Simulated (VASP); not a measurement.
Wanted: the native input for a VASP 6.6.1 run.

```yaml
Task: relaxation of cell and atoms
Functional: BLYP
Potentials_or_basis: VASP PAW PBE potentials, release 64 (Si, C)
Cutoff: 600 eV
k_mesh: 10 × 10 × 10
Occupations: fermi-dirac, width 0.05 eV
Spin: no spin polarisation
Further_INCAR_settings: ALGO = Normal; EDIFF = 1e-06; IBRION = 2; EDIFFG = -0.01; NSW = 60; ISIF = 3
```

The structure of SiC (Moissanite 3C) lies in POSCAR:

```
SiC
1.0
    0.0000000000      2.1790000000      2.1790000000
    2.1790000000      0.0000000000      2.1790000000
    2.1790000000      2.1790000000      0.0000000000
Si C
1 1
Direct
    0.0000000000      0.0000000000      0.0000000000
    0.7500000000      0.7500000000      0.7500000000
```

These files were run (other wordings do the same):

INCAR

```
SYSTEM = SiC
PREC = Accurate ; ENCUT = 600
EDIFF = 1E-6 ; ISMEAR = -1
SIGMA = 0.05 ; LREAL = .FALSE.
LASPH = .TRUE. ; NELM = 60
ALGO = Normal ; ISIF = 3
LWAVE = .FALSE. ; LCHARG = .FALSE.
GGA = B5 ; ALDAX = 1.0
AGGAX = 1.0 ; AGGAC = 1.0
ALDAC = 0.0 ; IBRION = 2
NSW = 60 ; EDIFFG = -0.01
```

KPOINTS

```
regular mesh
0
G
  10 10 10
  0 0 0
```

Potentials or basis: VASP PAW PBE potentials, release 64 (Si, C).

Launch:

```bash
$ cat potpaw_PBE.64/Si/POTCAR potpaw_PBE.64/C/POTCAR > POTCAR
$ mpirun -np 1 vasp_std > vasp.out
```

Results of the run:

```
Relaxed volume                         : 10.76 Å³/atom
Relaxed cell                           : a = 3.122 Å, b = 3.122 Å, c = 3.122 Å, α = 60.00°, β = 60.00°, γ = 60.00°
Space group after relaxing (to 0.05 Å) : F-43m (No. 216)
Energy gained by relaxing              : 10.3 meV/atom
Ionic steps                            : 3
Pressure after relaxing                : 0.0 GPa
Band gap on the k mesh                 : 1.73 eV, indirect (least direct gap 4.79 eV)
```

Caveat: the PAW data sets were made with another functional, which shifts forces and pressure a little.

It took 21 s on 1 thread of Intel(R) Xeon(R) 6975P-C (Granite Rapids), with other jobs on the host, peak memory 0.15 GiB.
